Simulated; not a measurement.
**K₂Al₂Sb₂O₇: relaxation**

Input:

```yaml
crystal:
  lattice:
    - [5.603835, 0.0, 0.0]
    - [-2.801917, 4.853065, 0.0]
    - [0.0, 0.0, 8.004057]
  atoms:
    - { symbol: K, position: [0.33333, 0.66667, 0.58969] }
    - { symbol: K, position: [0.66667, 0.33333, 0.41031] }
    - { symbol: Sb, position: [0.33333, 0.66667, 0.15516] }
    - { symbol: Sb, position: [0.66667, 0.33333, 0.84484] }
    - { symbol: Al, position: [0.0, 0.0, 0.21158] }
    - { symbol: Al, position: [0.0, 0.0, 0.78842] }
    - { symbol: O, position: [0.16874, 0.83126, 0.2895] }
    - { symbol: O, position: [0.16874, 0.33748, 0.2895] }
    - { symbol: O, position: [0.66252, 0.83126, 0.2895] }
    - { symbol: O, position: [0.83126, 0.16874, 0.7105] }
    - { symbol: O, position: [0.33748, 0.16874, 0.7105] }
    - { symbol: O, position: [0.83126, 0.66252, 0.7105] }
    - { symbol: O, position: [0.0, 0.0, 0.0] }
  symmetry: { tolerance: 0.0003 }
kpoints:
  mp_grid: { grid: [5, 5, 3], shift: [0, 0, 0] }
magnetization:
  spin_polarized: false
scf:
  occupations: { method: gaussian, width: 0.0141 }
  lower_state_search: "off"
hamiltonian:
  pseudopotentials: { kind: paw }
  xc: r2scan
basis:
  ecutwfc: 500
  fft_grid_basis: typed
relax:
  max_steps: 80
  cell: { p_target: 0.0 }
  f_tol: 0.03
output:
  forces: true
  stress: true
  eigenvalues: true
  populations: true
  elf: true
  write_potential: true
  volumetric_format: npy
  dos:
    e_range: [-12, 8]
    de: 0.05
    projected: { site_lists: { Al: [Al], K: [K], O: [O], Sb: [Sb] } }
  write_density: true
  bader: false
checkpoint:
  read: saved_state
```

Launch command:

```bash
dft run input.yaml --threads 2 --pin off --max-ram 3584MiB --backend cpu --events-out ev --progress --plain --runs-dir out
```

Origin of the cell: a database entry, scaled a little.

The saved state is a converged single point of the same cell.

Steps («new basis» is an SCF on plane waves selected anew at the same cell):

```tsv
step	ΔF (meV/atom)	max force component (eV/Å)	P (GPa)	volume (Å³)	SCF iterations	step was
1	0.0	0.859	3.14	217.68	6	accepted
2	-4.1	0.164	0.87	221.20	7	accepted
3	-4.9	0.049	0.03	222.88	6	accepted
4	-4.9	0.015	-0.01	222.53	6	accepted
5	-5.0	0.015	-0.02	222.53	6	new basis
```

Before:

Space group P-3m1 (No. 164); the run's cell has a = 5.604 Å, b = 5.604 Å, c = 8.004 Å, α = 90.00°, β = 90.00°, γ = 120.00°. Shortest distances: Al–O 1.69 Å, O–Sb 1.93 Å, O–O 2.77 Å, K–O 2.89 Å, Al–Sb 3.27 Å, Al–Al 3.39 Å.

The relaxed structure.

Space group P-3m1 (No. 164); the run's cell has a = 5.654 Å, b = 5.654 Å, c = 8.037 Å, α = 90.00°, β = 90.00°, γ = 120.00°. Shortest distances: Al–O 1.71 Å, O–Sb 1.95 Å, O–O 2.79 Å, K–O 2.90 Å, Al–Sb 3.30 Å, Al–Al 3.43 Å.

```yaml
crystal:
  lattice:
    - [5.65429, 0.00000, 0.00000]
    - [-2.82715, 4.89676, 0.00000]
    - [0.00000, 0.00000, 8.03730]
  atoms:
    - { symbol: K, position: [0.33333, 0.66667, 0.59174] }
    - { symbol: K, position: [0.66667, 0.33333, 0.40826] }
    - { symbol: Sb, position: [0.33333, 0.66667, 0.15616] }
    - { symbol: Sb, position: [0.66667, 0.33333, 0.84384] }
    - { symbol: Al, position: [0.00000, 0.00000, 0.21336] }
    - { symbol: Al, position: [0.00000, 0.00000, 0.78664] }
    - { symbol: O, position: [0.16863, 0.83137, 0.29193] }
    - { symbol: O, position: [0.16863, 0.33725, 0.29193] }
    - { symbol: O, position: [0.66275, 0.83137, 0.29193] }
    - { symbol: O, position: [0.83137, 0.16863, 0.70807] }
    - { symbol: O, position: [0.33725, 0.16863, 0.70807] }
    - { symbol: O, position: [0.83137, 0.66275, 0.70807] }
    - { symbol: O, position: [0.00000, 0.00000, 0.00000] }
```

```yaml
Free_energy_lowered_by: 5.0 meV/atom
Volume_change: 2.23 %
Final_pressure: -0.02 GPa
Relaxation_steps_listed: 5
Formation_energy_elements_under_the_same_functional_gases_as_molecules_uncorrected: -2.338 eV/atom
Gap_on_the_mesh: 4.00 eV
```

Caveats: no spin-orbit coupling, though heavy elements are present; the relaxation held the start's symmetry, so the end may be a saddle point.

The run took 83 s on 2 threads of Arm Neoverse V1, with other jobs on the host, peak memory 1.1 GiB, from a saved density.
